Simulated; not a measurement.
## CsBr under changes of volume

One of the cells (40.468 Å³/atom); the others are scaled copies at fixed shape and fractional positions:

```
CELL_PARAMETERS angstrom
4.32562 0.00000 0.00000
0.00000 4.32562 0.00000
0.00000 0.00000 4.32562
ATOMIC_POSITIONS crystal
Cs 0.00000 0.00000 0.00000
Br 0.50000 0.50000 0.50000
```

The cell comes from a database or a generator and needn't be the stable form of this composition.

```yaml
Program: an electronic-structure code
Functional: PBE
Potentials_or_basis: all-electron LAPW, scalar-relativistic
Cutoff: 109 eV (chosen from the basis error)
Basis_error_allowed: 0.0005 eV/atom
k_mesh: 6 × 6 × 6
Occupations: fermi-dirac, width 0.05 eV
Spin: no spin polarisation
```

```tsv
volume (Å³/atom)	energy over the lowest point (meV/atom)	pressure (GPa)	gap on the mesh (eV)
38.040	20.20	1.7	4.66
38.850	12.68	1.3	4.58
39.659	7.10	0.9	4.50
40.468	?	?	?
41.278	0.94	0.3	4.35
42.087	0.00	0.1	4.27
42.896	0.28	-0.2	4.20
```

Problem. What does the run at 40.468 Å³/atom give?

Solution. Energy over the lowest point 3.25 meV/atom; pressure 0.6 GPa; gap on the mesh 4.42 eV.

Worked out: A Birch-Murnaghan fit of order 3 (a polynomial in V^(-2/3)) to the other rows has its minimum at 42.29 Å³/atom with B0 = V·E''(V) = 12.3 GPa and B' = 5.0. It gives 3.25 meV/atom at 40.468 Å³/atom, against the run's 3.25, and -dE/dV = 0.6 GPa, against 0.6. A straight line through the other rows of the gap, of slope -3.84 eV per unit of ln V, gives 4.42 eV, against the run's 4.42.

Energies are extrapolated to zero smearing.

Caveats: spin-orbit coupling is left out, which moves the levels of the heavy elements.

The runs don't all hold the same shells in valence.

Timing: 7 timed runs behind this (PBE single point; inputs of 2 atoms) took 1.8 to 1.9 s of wall time each (median 1.9 s), on one thread of AMD EPYC 9R45 (Zen 5). Launch command: `dft run input.yaml --threads 1 --pin off --max-ram 3072MiB --backend cpu --events-out ev --progress --plain --runs-dir out`. The hosts were shared with other jobs. The program was a development build.
